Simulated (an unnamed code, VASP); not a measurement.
# NaB in two plane-wave programs

Wanted: the spread between two codes on one cell, functional and k mesh. The two relaxations start from unlike cells of this crystal (the structure described is the unnamed code's start), so only their ends are compared.

Method: plane waves, with VASP 6.6.1 beside it; PBEsol, in the unnamed code.

## Step 1: The starting structure

The structure is tetragonal, space group P4/nmm (No. 129). The conventional cell has a = 3.749 Å, b = 3.749 Å, c = 5.302 Å, α = 90.00°, β = 90.00°, γ = 90.00°. Nearest to Na lie 5 B at 2.33 to 2.79 Å. B has 5 Na at 2.33 to 2.79 Å nearest. Farther neighbours are not listed.

## Step 2: VASP: relaxation of cell and atoms, PBEsol

The relaxed volume is the usual yardstick between codes: in a stiff, nearly cubic crystal its relative difference is about their pressure difference at one cell divided by the bulk modulus.

Lines of VASP's logs that name or quote its potential files are left out.

Contents of INCAR:

```
SYSTEM = NaB
PREC = Accurate
ENCUT = 500
EDIFF = 1E-07
NELM = 120
ISMEAR = 1
SIGMA = 0.2
LREAL = .FALSE.
ALGO = Normal
GGA = PS
NBANDS = 16
LORBIT = 11
LWAVE = .FALSE.
LCHARG = .FALSE.
ISIF = 3
IBRION = 2
NSW = 80
EDIFFG = -0.005
LASPH = .TRUE.
GGA_COMPAT = .FALSE.
NELMIN = 4
KPAR = 2
```

Contents of POSCAR:

```
NaB
1.0
    0.0000000000     -1.9311106303     -1.9311106303
    0.0000000000      1.9311106303     -1.9311106303
    7.7906702522      0.0000000000      0.0000000000
Na B
2 2
Direct
    0.5000000000      0.5000000000      0.5577523725
    0.0000000000      0.0000000000      0.9422476275
    0.5000000000      0.5000000000      0.2366225566
    0.0000000000      0.0000000000      0.2633774434
```

Contents of KPOINTS:

```
Automatic mesh
0
Gamma
12 12 8
0 0 0
```

The projector-augmented-wave data sets are Na_pv and B (PBE family, release 64).

On the command line:

```sh
$ mpirun -np 2 vasp_std
```

Numbers of over 12 decimals in the logs are rounded to 6 here.

The program printed:

```text
[banner, memory and clock lines left out]
running    2 mpi-ranks, on    1 nodes
 distrk:  each k-point on    1 cores,    2 groups
 distr:  one band on    1 cores,    1 groups

 POSCAR found type information on POSCAR NaB
 POSCAR found :  2 types and       4 ions
|                                                                             |
|               ----> ADVICE to this user running VASP <----                  |
|                                                                             |
|     You enforced a specific xc type in the INCAR file but a different       |
|     [... a line on the potential file left out ...]
|     I HOPE YOU KNOW WHAT YOU ARE DOING!                                     |
|                                                                             |

 LDA part: xc-table for (Slater+PW92), standard interpolation
 POSCAR, INCAR and KPOINTS ok, starting setup
 FFT: planning ... GRIDC
 FFT: planning ... GRID_SOFT
 FFT: planning ... GRID
 WAVECAR not read
 entering main loop
       N       E                     dE             d eps       ncg     rms          rms(c)
DAV:   1     0.132167430374E+03    0.13217E+03   -0.95189E+03  4480   0.140E+03
DAV:   2    -0.718344097417E+01   -0.13935E+03   -0.13612E+03  4888   0.344E+02
DAV:   3    -0.148910818356E+02   -0.77076E+01   -0.75776E+01  5992   0.814E+01
DAV:   4    -0.149824144058E+02   -0.91333E-01   -0.91264E-01  5072   0.978E+00
DAV:   5    -0.149841645867E+02   -0.17502E-02   -0.17500E-02  6192   0.130E+00    0.420E+00
DAV:   6    -0.132954521384E+02    0.16887E+01   -0.11889E+01  6064   0.979E+00    0.148E+00
DAV:   7    -0.132072269061E+02    0.88225E-01   -0.31189E-01  4816   0.255E+00    0.855E-01
DAV:   8    -0.131964655009E+02    0.10761E-01   -0.62764E-02  5688   0.119E+00    0.239E-01
DAV:   9    -0.131928776146E+02    0.35879E-02   -0.28808E-02  5472   0.643E-01    0.131E-01
DAV:  10    -0.131921922721E+02    0.68534E-03   -0.92520E-03  5536   0.384E-01    0.790E-02
DAV:  11    -0.131916011126E+02    0.59116E-03   -0.17588E-03  5720   0.158E-01    0.626E-03
DAV:  12    -0.131916038591E+02   -0.27465E-05   -0.42481E-05  4944   0.351E-02    0.256E-03
DAV:  13    -0.131916043529E+02   -0.49383E-06   -0.98681E-07  5720   0.539E-03    0.223E-03
DAV:  14    -0.131916038876E+02    0.46531E-06   -0.15398E-06  4872   0.406E-03    0.436E-04
DAV:  15    -0.131916038841E+02    0.35375E-08   -0.35973E-08  3552   0.130E-03
   1 F= -.13191604E+02 E0= -.13190848E+02  d E =-.131916E+02
[... from here on, the cycles between the ionic steps are left out ...]
   2 F= -.13195163E+02 E0= -.13194622E+02  d E =-.355902E-02
   3 F= -.13196341E+02 E0= -.13196092E+02  d E =-.473756E-02
   4 F= -.13196351E+02 E0= -.13196077E+02  d E =-.474706E-02
   5 F= -.13197242E+02 E0= -.13196997E+02  d E =-.890662E-03
   6 F= -.13197759E+02 E0= -.13197580E+02  d E =-.140772E-02
   7 F= -.13198001E+02 E0= -.13197745E+02  d E =-.242390E-03
   8 F= -.13198018E+02 E0= -.13197743E+02  d E =-.259054E-03
   9 F= -.13198019E+02 E0= -.13197736E+02  d E =-.260681E-03
  10 F= -.13198146E+02 E0= -.13197823E+02  d E =-.126955E-03
 trial-energy change:   -0.000127  1 .order   -0.000126   -0.000164   -0.000089
 step:   3.4823(harm=  3.7034)  dis= 0.00555  next Energy=   -13.198194 (dE=-0.175E-03)
 bond charge predicted
       N       E                     dE             d eps       ncg     rms          rms(c)
DAV:   1    -0.131981358790E+02    0.10472E-04   -0.67062E-02  4504   0.189E+00    0.326E-02
DAV:   2    -0.131982085287E+02   -0.72650E-04   -0.10509E-03  5648   0.287E-01    0.206E-02
DAV:   3    -0.131982036637E+02    0.48650E-05   -0.39318E-05  5304   0.489E-02    0.138E-02
DAV:   4    -0.131982005116E+02    0.31520E-05   -0.60738E-06  5720   0.346E-02    0.169E-03
DAV:   5    -0.131982003631E+02    0.14853E-06   -0.38408E-07  4784   0.955E-03    0.782E-04
DAV:   6    -0.131982003112E+02    0.51941E-07   -0.74271E-08  2376   0.437E-03
  11 F= -.13198200E+02 E0= -.13197837E+02  d E =-.180963E-03
 curvature:  -2.79 expect dE=-0.225E-05 dE for cont linesearch -0.789E-06
 trial: gam=-0.07018 g(F)=  0.172E-06 g(S)=  0.632E-06 ort = 0.645E-05 (trialstep = 0.205E+01)
 search vector abs. value=  0.625E-06
 reached required accuracy - stopping structural energy minimisation
```

From OUTCAR (step 2):

```text
ion  position               nearest neighbor table
   1  0.500  0.500  0.558-
   2  0.000  0.000  0.942-
   3  0.500  0.500  0.237-   4 1.94   4 1.94   4 1.94   4 1.94
   4  0.000  0.000  0.263-   3 1.94   3 1.94   3 1.94   3 1.94

  LATTYP: Found a simple tetragonal cell.
 ALAT       =     2.7310028438
 C/A-ratio  =     2.8526774587

 Subroutine GETGRP returns: Found 16 space group operations
 (whereof  8 operations were pure point group operations)

The static configuration has the point symmetry C_4v.
 The point group associated with its full space group is D_4h.

 Found    140 irreducible k-points:

   k-points           NKPTS =    140   k-points in BZ     NKDIM =    140   number of bands    NBANDS=     16

   dimension x,y,z NGX =    20 NGY =   20 NGZ =   60
   dimension x,y,z NGXF=    40 NGYF=   40 NGZF=  120

   ENCUT  =  500.0 eV  36.75 Ry    6.06 a.u.   4.98  4.98 14.20*2*pi/ulx,y,z

   NELECT =      20.0000    total number of electrons

 k-points in reciprocal lattice and weights: Automatic mesh
   0.00000000  0.00000000  0.00000000       0.001
   0.08333333  0.00000000  0.00000000       0.003
   0.16666667  0.00000000  0.00000000       0.003
   0.25000000  0.00000000  0.00000000       0.003
   0.33333333  0.00000000  0.00000000       0.003
   0.41666667  0.00000000  0.00000000       0.003
   0.50000000  0.00000000  0.00000000       0.002
   0.08333333  0.08333333  0.00000000       0.003
   0.16666667  0.08333333  0.00000000       0.007
[...]
0.50000000  0.41666667  0.50000000       0.003
   0.50000000  0.50000000  0.50000000       0.001

 average (electrostatic) potential at core
       1 -47.3257       2 -47.3257       3 -30.0090       4 -30.0090

 E-fermi :   3.2048

 k-point     1 :       0.0000    0.0000    0.0000
  band No.  band energies     occupation
    ...
      5     -21.5737      2.00000
      6     -21.5737      2.00000
      7      -8.9445      2.00000
      8      -2.0984      2.00000
      9      -0.2213      2.00000
     10       3.3799     -0.01384
     11       3.3799     -0.01384
     12       4.6158     -0.00000
     13       5.9465     -0.00000
     14      10.9242      0.00000
    ...

 k-point     2 :       0.0833    0.0000    0.0000
  band No.  band energies     occupation
    ...
      6     -21.5717      2.00000
      7      -8.8350      2.00000
      8      -1.9658      2.00000
      9      -0.0784      2.00000
     10       2.7331      2.00426
     11       3.5085     -0.05362
     12       4.7607     -0.00000
     13       6.0381     -0.00000
     14      11.1527      0.00000
     15      11.1580      0.00000
    ...

 k-point     3 :       0.1667    0.0000    0.0000
  band No.  band energies     occupation
    ...
      6     -21.5663      2.00000
      7      -8.5068      2.00000
      8      -1.5702      2.00000
      9       0.3467      2.00000
     10       1.2667      2.00000
     11       3.8940     -0.00001
     12       5.1686     -0.00000
     13       6.2736     -0.00000
     14      10.0273      0.00000
     15      11.5131      0.00000
    ...

  Total       -0.0005064     -0.0051063     -0.0051063      0.0000000      0.0000000      0.0000000
  in kB       -0.0136876     -0.1380188     -0.1380188      0.0000000      0.0000000      0.0000000
  external PRESSURE =      -0.0965751 kB  Pullay stress =       0.0000000 kB

  energy-cutoff  :      500.00
  volume of cell :       59.28
      direct lattice vectors                 reciprocal lattice vectors
    -0.000000000 -1.929824114 -1.929824114    -0.000000000 -0.259090969 -0.259090969
    -0.000000000  1.929824114 -1.929824114    -0.000000000  0.259090969 -0.259090969
     7.958103268 -0.000000000 -0.000000000     0.125658083 -0.000000000 -0.000000000

 POSITION                                       TOTAL-FORCE (eV/Angst)
 -----------------------------------------------------------------------------------
      4.41872     -0.00000     -1.92982        -0.001188      0.000000      0.000000
      7.51844      1.92982     -1.92982         0.001188     -0.000000     -0.000000
      1.88993     -0.00000     -1.92982        -0.000611      0.000000      0.000000
      2.08912      1.92982     -1.92982         0.000611     -0.000000     -0.000000
 -----------------------------------------------------------------------------------
    total drift:                                0.000000     -0.000000      0.000000

  FREE ENERGIE OF THE ION-ELECTRON SYSTEM (eV)
  ---------------------------------------------------
  free  energy   TOTEN  =       -13.1982003112 eV

  energy  without entropy=      -13.1971109875  energy(sigma->0) =      -13.19783720

 reached required accuracy - stopping structural energy minimisation

 total charge
# of ion       s       p       d       tot
------------------------------------------
    1        0.116   6.001   0.000   6.117
    2        0.116   6.001   0.000   6.117
    3        0.725   0.923   0.000   1.648
    4        0.725   0.923   0.000   1.648
--------------------------------------------------
tot          1.683  13.848   0.000  15.531

[... 3 further parts left out ...]
```

The run keeps the 16 symmetry operations of its start, so it cannot find a distortion of lower symmetry.

## Step 3: unnamed code: relaxation of cell and atoms, PBEsol

The unnamed code runs on its PAW soft_1 files.

Its own start cell and the same functional, mesh and smearing now go to the unnamed code, which takes its cutoff from its data sets.

Contents of input.yaml:

```yaml
crystal:
  lattice:
    - [0.0, -2.6511930787, -2.6511930787]
    - [0.0, 2.6511930787, -2.6511930787]
    - [5.3023861574, 0.0, 0.0]
  atoms:
    - { symbol: Na, position: [0.5, 0.5, 0.552102138] }
    - { symbol: Na, position: [0.0, 0.0, -0.052102138] }
    - { symbol: B, position: [0.5, 0.5, 0.113156602] }
    - { symbol: B, position: [0.0, 0.0, 0.386843398] }
kpoints:
  mp_grid: { grid: [12, 12, 8] }
hamiltonian:
  xc: pbesol
  pseudopotentials: { kind: paw, paw: { folder: soft_1 }, xc_functional: pbe }
scf:
  occupations: { method: methfessel_paxton, width: 0.2 }
output:
  forces: true
  stress: true
  eigenvalues: true
relax:
  adjacent_minimum: "off"
  f_tol: 0.002
  max_steps: 120
  cell: { stress_tol: 0.03 }
```

On the command line:

```sh
$ dft run input.yaml --threads 4 --pin off --max-ram 10240MiB --backend cpu --events-out ev --progress --plain --runs-dir out
```

The program printed:

```text
Engine: dft, aarch64-unknown-linux-gnu
Pseudopotentials: kind: paw
Pseudopotential: Na, paw, valence charge 9, recommended cutoff 420 eV (normal), soft_1/Na.paw
Pseudopotential: B, paw, valence charge 3, recommended cutoff 420 eV (normal), soft_1/B.paw
Functional definition: PBEsol
  exchange = pbesol_x
  correlation = pbesol_c
Crystal: 4 atoms, lattice volume = 74.539 Å³
Basis set: ecut = 420 eV, 1465 PW (Γ), exchange–correlation on 54×54×72 points (8 copies of the dense FFT grid, shifted against one another)
Bands: 16, of which v1, the nominal top of the filled ones, is band 12 counted from 1 (11 counted from 0)
Symmetry: 16 space group operations
Space group: P4/nmm (ITA 129), of the structure as read, at distance tolerance 4.2e-5 Å
k-points: 140 of 1152
Non-local potential: Na, projectors of the file, l = 0: 3, l = 1: 2, l = 2: 1
Non-local potential: B, projectors of the file, l = 0: 2, l = 1: 2, l = 2: 1
PAW form: soft (Blöchl's): semilocal exchange-correlation on the pseudo side does not see the compensation charge
PAW frozen core: Na, regenerated for the run's functional, and the local potential with it (the file was generated under x = pbe(κ = 0.804, μ = 0.219515), c = pbe(β = 0.066725))
PAW frozen core: B, regenerated for the run's functional, and the local potential with it (the file was generated under x = pbe(κ = 0.804, μ = 0.219515), c = pbe(β = 0.066725))
PAW one-centre angular grid: Na, 110 points (default); XC on 64 Gauss nodes
PAW one-centre angular grid: B, 110 points (default); XC on 64 Gauss nodes
Initial density: superposition of atomic densities (chi_scale 0.1, normalization cell, long waves kept (reshape's long-wave potential 0.03 eV rms))
Initial wavefunctions: pseudopotential atomic-orbital guess
Functional: x = pbesol(κ = 0.804, μ = 0.123457), c = pbesol(β = 0.046)
SCF iter   1: F=—  HF=-3249.863456 eV  |F-HF|=—  |Δ(HF+E_count)|=         —  Δρ=2.05e-2  dr2=2.41e-1  ethr=3.10e-3  ⟨swp⟩=5.4  Hψ=9653  notcnv=0
preconditioner: auto → Kerker (q_TF=auto, 2.259 Å⁻¹)  [metal: Δε(μ)=0.054 eV  Ē_g=4.947 eV  σ=0.200 eV  W_gap=0.23  n_scr=14 (ndim 8)  ℏωp=12.2 eV  f_vac=0.000  D(μ)=1.55/eV (n_scr^D=6)]
SCF iter   2: F=—  HF=-3249.817305 eV  |F-HF|=—  |Δ(HF+E_count)|=   4.62e-2  S|Δr|=    0.00e0  Δρ=9.93e-3  dr2=6.54e-2  ethr=1.00e-3  ⟨swp⟩=1.8  Hψ=4012  notcnv=0
SCF iter   3: F=—  HF=-3249.810402 eV  |F-HF|=—  |Δ(HF+E_count)|=   6.90e-3  S|Δr|=    0.00e0  Δρ=2.34e-3  dr2=5.96e-3  ethr=2.73e-4  ⟨swp⟩=2.0  Hψ=2519  notcnv=0
SCF iter   4: F=—  HF=-3249.810787 eV  |F-HF|=—  |Δ(HF+E_count)|=   3.85e-4  S|Δr|=    0.00e0  Δρ=8.52e-4  dr2=1.61e-3  ethr=2.48e-5  ⟨swp⟩=2.1  Hψ=3641  notcnv=0
SCF iter   5: F=—  HF=-3249.810704 eV  |F-HF|=—  |Δ(HF+E_count)|=   8.30e-5  S|Δr|=    0.00e0  Δρ=1.87e-4  dr2=6.07e-5  ethr=6.69e-6  ⟨swp⟩=2.0  Hψ=2555  notcnv=0
SCF iter   6: F=—  HF=-3249.810639 eV  |F-HF|=—  |Δ(HF+E_count)|=   6.44e-5  S|Δr|=    0.00e0  Δρ=4.67e-5  dr2=2.66e-6  ethr=2.53e-7  ⟨swp⟩=2.1  Hψ=2680  notcnv=0
SCF iter   7: F=-3249.810639 eV  HF=-3249.810639 eV  |F-HF|=3.97e-8  |Δ(HF+E_count)|=   1.03e-8  S|Δr|=    0.00e0  Δρ=9.95e-6  dr2=7.89e-8  ethr=4.17e-10  ⟨swp⟩=3.9  Hψ=11708  notcnv=0
SCF 1 converged in 7 iterations: F = -3249.810639 eV  dr2 = 7.89e-8
  greatest PAW one-centre occupation: 0.999 electrons in one spin orbital (limit 2), on the Na atom at site 1 (counted from 0), in its partial waves of l = 0
relax step   1: F+E_penalty+E_count = -3249.81063919 eV  Δ(F+E_penalty+E_count) = +0.000e0 eV  max|allowed force component| = 8.983e-1 eV/Å  Δτ_max = 0.0000 Å  P = -2.415 GPa  Ω = 74.539 Å³  (7 SCF iters, dr2 threshold 1.00e-7 eV, accepted)
[...]
relax step  21: F+E_penalty+E_count = -3253.39880440 eV  Δ(F+E_penalty+E_count) = -2.272e-3 eV  max|allowed force component| = 3.295e-4 eV/Å  Δτ_max = 0.0000 Å  P = +0.054 GPa  Ω = 59.116 Å³  stress off target by 1.17e-1 GPa  SCF on the basis re-selected at this cell (its energy is not comparable with the rows above)  (6 SCF iters)
[...]
relax step  22: F+E_penalty+E_count = -3253.39881105 eV  Δ(F+E_penalty+E_count) = -6.642e-6 eV  max|allowed force component| = 2.919e-4 eV/Å  Δτ_max = 0.0009 Å  P = +0.001 GPa  Ω = 59.213 Å³  energy of the carried Pulay correction = -2.634e-5 eV  (4 SCF iters, dr2 threshold 3.42e-8 eV, accepted)
[...]
relax step  23: F+E_penalty+E_count = -3253.39883858 eV  Δ(F+E_penalty+E_count) = -2.754e-5 eV  max|allowed force component| = 2.813e-4 eV/Å  Δτ_max = 0.0000 Å  P = +0.001 GPa  Ω = 59.213 Å³  stress off target by 6.97e-3 GPa  SCF on the basis re-selected at this cell (its energy is not comparable with the rows above)  (6 SCF iters)
basis re-selected at this cell: Δ(F+E_penalty+E_count) = -2.754e-5 eV, ΔP = +0.000 GPa vs the last step (what re-selecting the basis moved, of the pressure what is left beyond the Pulay correction that the steps carried, after the strain that the cell walked since its last selection, with what the two solves' SCF thresholds leave and, on support functions, any second-order correction that the steps lacked; it is no m [...]
SCF converged after 6 iterations
Stability not checked: this state was not tested for a lower state beside it, because cold or Methfessel-Paxton smearing, or corrected tetrahedra, fill the levels in a way that the test cannot read (fill_not_monotonic; see scf.lower_state_search)
Free energy (F): -3253.398839 eV
Harris-Foulkes:  -3253.398839 eV  (|F-HF|=9.09e-13)
Internal energy: -3253.397540 eV  (E = F + TS)
E sigma→0 (E₀):  -3253.398514 eV
Entropy (-TS):   -0.001299 eV (-0.325 meV/atom)
Fermi energy:    5.664493 eV
--- Per-component energies (eV) ---
  E_band       = -410.625539
  E_kinetic    = 314.207334
  E_local      = -2917.375978  (includes V_loc(G=0)·N_el)
  E_nonlocal   = 577.447778
  E_hartree    = 991.241773
  E_xc         = -134.703055
  E_vxc        = -166.964726  (∫ρ·V_xc dr)
  E_paw        = -716.834835  (= ΣΔE_a)
  E_vpaw       = -200.423490  (= ΣTr[D̂ρ^β])
  E_aug_tail   = 0.000030  (compensation charges beyond the density's cutoff)
  E_ewald      = -1367.519396
  E_core_change = 0.138809  (= ΣΔE_core)
  E_smearing   = -0.001299  (= −TS)
  E_closure    = -0.000000  (closes the sum)
  Σ components = -3253.398839   (vs F -3253.398839, Δ=0.00e0)
--- Forces (eV/Å), atoms counted from 1 ---
  atom   1  Na     0.00028125     0.00000000     0.00000000
  atom   2  Na    -0.00028125     0.00000000     0.00000000
  atom   3  B     -0.00012223     0.00000000    -0.00000000
  atom   4  B      0.00012223     0.00000000     0.00000000
  max |Σ_I F_I| component: 8.67e-19 eV/Å
--- Stress (GPa, compression-positive) ---
        0.006974       0.000000       0.000000
        0.000000      -0.001253      -0.000000
        0.000000      -0.000000      -0.001253
  P = ⅓ Tr σ = 0.0015 GPa (0.015 kbar)
--- Band table (eV; the first three rows and the last of 140) ---
  k-point 0: bands = [... 8 lower, -6.4901, 0.3611, 2.2488, 5.8374, 5.8374, 7.0792, 8.4066, 13.3840]
  k-point 1: bands = [... 8 lower, -6.4896, 0.3207, 2.3566, 5.8374, 5.8374, 6.6444, 8.9089, 13.3693]
  k-point 2: bands = [... 8 lower, -6.4883, 0.2339, 2.6313, 5.8375, 5.8375, 5.9588, 9.8010, 13.2948]
  k-point 139: bands = [... 8 lower, 0.0896, 0.0896, 2.8496, 2.8496, 7.5237, 7.5237, 11.0695, 11.0695]
--- Relaxed structure (20 steps of the walk, 20 accepted, 3 SCFs on fresh bases) ---
  F+E_penalty+E_count = -3253.39883858 eV   max|allowed force component| = 2.813e-4 eV/Å   (the final SCF, on the basis selected at the relaxed cell)
  cell:  # Å, volume = 59.2130 Å³
    - [0, -1.929056, -1.929056]
    - [0, 1.929056, -1.929056]
    - [7.956049, 0, 0.0]
  atoms:
    - { symbol: Na, position: [0.500000, 0.500000, 0.554923] }
    - { symbol: Na, position: [0, 0, -0.054923] }
    - { symbol: B, position: [0.500000, 0.500000, 0.237472] }
    - { symbol: B, position: [0, 0, 0.262528] }
```

Elapsed: 42 s, on 4 threads of Arm Neoverse V2, shared host; peak memory 0.46 GiB.

## Step 4: Comparison

Known differences besides the potentials themselves: the data sets hold 24 valence electrons in the unnamed code (on its PAW soft_1 files) and 20 in VASP; the cutoff is 420 eV in the unnamed code and 500 eV in VASP; the unnamed code makes its cores anew for this functional, VASP keeps those of its PBE data sets; the unnamed code adds a Pulay correction to the stress that steers its cell, VASP none. Total energies have different zeros and are not compared.

The two programs side by side:

```tsv
quantity	unnamed code	VASP	difference
volume (Å³)	59.21	59.28	-0.11 %
edge a after relaxation, in the typed setting (Å)	2.728	2.729	-0.04 %
edge c after relaxation, in the typed setting (Å)	7.956	7.958	-0.03 %
```

## Step 5: Summary of results

* difference in volume (relaxation of cell and atoms, PBEsol): -0.11 %

The difference in volume is -0.11 % (relaxation of cell and atoms, PBEsol), within the 1.2 % picked in this series as the mark of a large difference, as far as the stopping tolerances let one tell. The data sets hold unlike numbers of valence electrons (24 in the unnamed code and 20 in VASP), so part of the differences may come from the potentials. Such differences can come from data sets, numerical settings and the points named under the comparisons, not from the functional's error against experiment.

[Lines on the potential files, build, host, timing and source positions are cut from VASP's logs without a mark.]

[Logs are printed without paths, hosts, clocks, repeated set-up lines and the standing remarks that a program may print on its own settings, such as how far it seeks lower states.]

[Hosts, paths, dates, database ids (printed as entryN), source tags and the programs' standing remarks are cut or masked in the printed files.]

[VASP runs that did not converge can be left out without a line of their own.]
